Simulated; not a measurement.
**Notes on CaMg2Bi2**

```xyz
5
Lattice="4.7214 0.0000 0.0000 -2.3607 4.0888 0.0000 0.0000 0.0000 7.6660" Properties=species:S:1:pos:R:3 pbc="T T T"
Mg   -0.0002    2.7260    4.8288
Mg    2.3609    1.3628    2.8372
Bi   -0.0002    2.7260    1.8567
Bi    2.3609    1.3628    5.8093
Ca    0.0000    0.0000    0.0000
```

Method: r2SCAN, no spin polarisation; PAW, plane waves to 500 eV, 6×6×4 Γ-centred mesh, fermi-dirac occupations (width 0.1 eV), atoms fixed.

(1) Metal or insulator? Give the gap.

(2) Are the atoms at rest?

(3) Describe some of the short contacts.

(4) What is the formation energy?

(5) What does the stress say?

(6) Which element gives electrons and which takes them?

Origin: a database entry at a rescaled volume. Caveats: no spin-orbit coupling, which can shift this gap by tenths of an eV.

Answers

(1) The gap is 1.09 eV, indirect (the least direct gap found is 1.21 eV).

(2) Nearly at rest: the largest force is 0.049 eV/Å.

(3) Mg–Bi at 2.90 Å: least valence density 0.16 e/Å³ and ELF 0.11 there, a closed-shell (ionic or weak) contact. Bi–Ca at 3.30 Å: least valence density 0.12 e/Å³ and ELF 0.11 there, a closed-shell (ionic or weak) contact. Mg–Mg at 3.38 Å: least valence density 0.09 e/Å³ and ELF 0.36 there. Both are smooth PAW fields, read partly inside the augmentation spheres.

(4) -0.70 eV an atom against the elements' usual phases (free molecules for gases, crystals otherwise, with no correction for O₂ or N₂), so it is bound against them; other compounds may still compete. Relaxing would lower it.

(5) The pressure is 0.7 GPa (compression positive), so with the atoms held at these fractions the cell would first expand.

(6) Bader charges in e: Ca +1.43, Mg +1.53, Bi -2.25. In the mean Mg gives up most and Bi takes most.

Run time: the run behind this (5 atoms in its input) took 45 s on one thread (processor not recorded). The program was a development build.
